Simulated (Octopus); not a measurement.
Write the native input for Octopus 16.4 that does the following.

```yaml
Task: single point
Functional: PBEsol
Potentials_or_basis: pseudodojo_pbesol (PseudoDojo 0.4, PBEsol)
Grid_spacing: 0.124 × 0.124 × 0.123 Å
k_mesh: 8 × 8 × 5
Occupations: fermi-dirac, width 0.05 eV
Spin: no spin polarisation
Eigensolver: chebyshev_filter
k-point_symmetries_used: yes
ConvRelDens: 3e-07
ExtraStates: 9
DerivativesOrder: 8
```

Bi2O3:

```
CELL_PARAMETERS angstrom
3.85352 0.00000 0.00000
-1.92676 3.33725 0.00000
0.00000 0.00000 5.92726
ATOMIC_POSITIONS crystal
Bi 0.33333 0.66667 0.24352
Bi 0.66667 0.33333 0.75648
O 0.00000 0.00000 0.00000
O 0.33333 0.66667 0.63152
O 0.66667 0.33333 0.36848
```

Measurements of this composition are mostly on another form, of space group No. 14.

One way to write it, as run:

inp

```
CalculationMode = gs
UnitsOutput = eV_Angstrom
PeriodicDimensions = 3
ExperimentalFeatures = yes
PseudopotentialSet = pseudodojo_pbesol
%LatticeParameters
 1*angstrom | 1*angstrom | 1*angstrom
%
%LatticeVectors
 3.8535231672 | 0 | 0
 -1.9267615836 | 3.3372489569 | 0
 0 | 0 | 5.9272598622
%
%ReducedCoordinates
 "Bi" | 0.3333333333 | 0.6666666667 | 0.24351765
 "Bi" | 0.6666666667 | 0.3333333333 | 0.75648235
 "O" | 0 | 0 | 0
 "O" | 0.3333333333 | 0.6666666667 | 0.63151871
 "O" | 0.6666666667 | 0.3333333333 | 0.36848129
%
%Spacing
 0.12430720*angstrom | 0.12430720*angstrom | 0.12348458*angstrom
%
DerivativesOrder = 8
%KPointsGrid
 8 | 8 | 5
%
KPointsUseSymmetries = yes
XCFunctional = gga_x_pbe_sol + gga_c_pbe_sol
SmearingFunction = fermi_dirac
Smearing = 0.05*eV
ExtraStates = 9
Eigensolver = chebyshev_filter
ConvRelDens = 3e-7
MaximumIter = 120
Mixing = 0.2
```

Potentials or basis: pseudodojo_pbesol (PseudoDojo 0.4, PBEsol).

Run with:

```bash
$ OMP_NUM_THREADS=1 octopus > out.log
```

Results of the run:

```yaml
Largest_force: 0.160 eV/Å
Band_gap_on_the_k_mesh: 1.24 eV, indirect (least direct gap 1.69 eV)
```

Caveat: the files of the heavy main-group elements may lack f projectors, which makes oxides come out too large; spin-orbit coupling is left out, which as a rule narrows the gap of such compounds by several tenths of an eV; an odd mesh through Γ misses points on the zone boundary, where band edges often lie.

Run time: 19 min on 1 thread of Arm Neoverse V2 (shared host), peak memory 2.5 GiB.
